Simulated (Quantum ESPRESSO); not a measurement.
TiMo:

```
Mo Ti
1.0
     1.59357   -2.36042    0.00000
     1.59357    2.36042    0.00000
     0.00000    0.00000    4.25072
Mo Ti
1 1
Direct
  0.00000 0.00000 0.00000
  0.50000 0.50000 0.50000
```

The cell comes from a database or a generator and needn't be the stable form of this composition.

```yaml
Program: Quantum ESPRESSO 7.5
Task: relaxation of cell and atoms
Functional: PBEsol
Dispersion: D3(BJ)
Potentials_or_basis: GBRV 1.5 PBEsol
Cutoff: 612 eV
Density_cutoff: 4898 eV
k_mesh: 10 × 10 × 6
Occupations: fermi-dirac, width 0.05 eV
Spin: no spin polarisation
```

At the start: pressure -12.1 GPa; volume 15.99 Å³/atom.

**Question.** How do energy, volume and symmetry change on relaxing?

**Answer.** Over 27 steps the energy falls by 42.2 meV/atom and the volume is 14.92 Å³/atom (-6.7 %); space group Cmmm (No. 65, to 0.05 Å).

Step by step:
```
step  energy change (eV)  largest force (eV/Å)  pressure (GPa)  volume (Å³)
   1              0.0000                0.0000          -12.14        31.98
   2             -0.0379                0.0000           -9.26        31.40
   3             -0.0769                0.0000           -3.68        30.42
   4             -0.0763                0.0000            3.75        29.32
   5             -0.0772                0.0000            3.48        29.35
   6             -0.0788                0.0000            2.95        29.43
   7             -0.0808                0.0000            2.21        29.53
   8             -0.0825                0.0000            1.32        29.66
   9             -0.0836                0.0000            0.37        29.80
  10             -0.0839                0.0000           -0.56        29.93
  11             -0.0839                0.0000           -0.55        29.93
  12             -0.0839                0.0000           -0.53        29.93
  13             -0.0840                0.0000           -0.50        29.92
  14             -0.0840                0.0000           -0.46        29.92
  15             -0.0840                0.0000           -0.42        29.91
  16             -0.0840                0.0000           -0.36        29.90
  17             -0.0841                0.0000           -0.31        29.90
  18             -0.0841                0.0000           -0.24        29.88
  19             -0.0841                0.0000           -0.15        29.87
  20             -0.0841                0.0000           -0.06        29.86
  21             -0.0842                0.0000            0.04        29.85
  22             -0.0842                0.0000            0.13        29.83
  23             -0.0842                0.0000            0.22        29.82
  24             -0.0842                0.0000            0.27        29.81
  25             -0.0843                0.0000            0.26        29.81
  26             -0.0843                0.0000            0.21        29.82
  27             -0.0844                0.0000            0.11        29.84
```

Final structure:
```
Mo Ti
1.0
     1.55821   -2.28259    0.00000
     1.55821    2.28259    0.00000
     0.00000    0.00000    4.19460
Mo Ti
1 1
Direct
  0.00000 0.00000 0.00000
  0.50000 0.50000 0.50000
```

Caveat: pairwise dispersion overbinds metals, which lowers pressure and volume.

Timing: the PBEsol+D3(BJ) cell relaxation behind this (2 atoms in its input) took 12 min of wall time on 2 MPI ranks of Arm Neoverse V2. The host was shared with other jobs, which can slow a run.
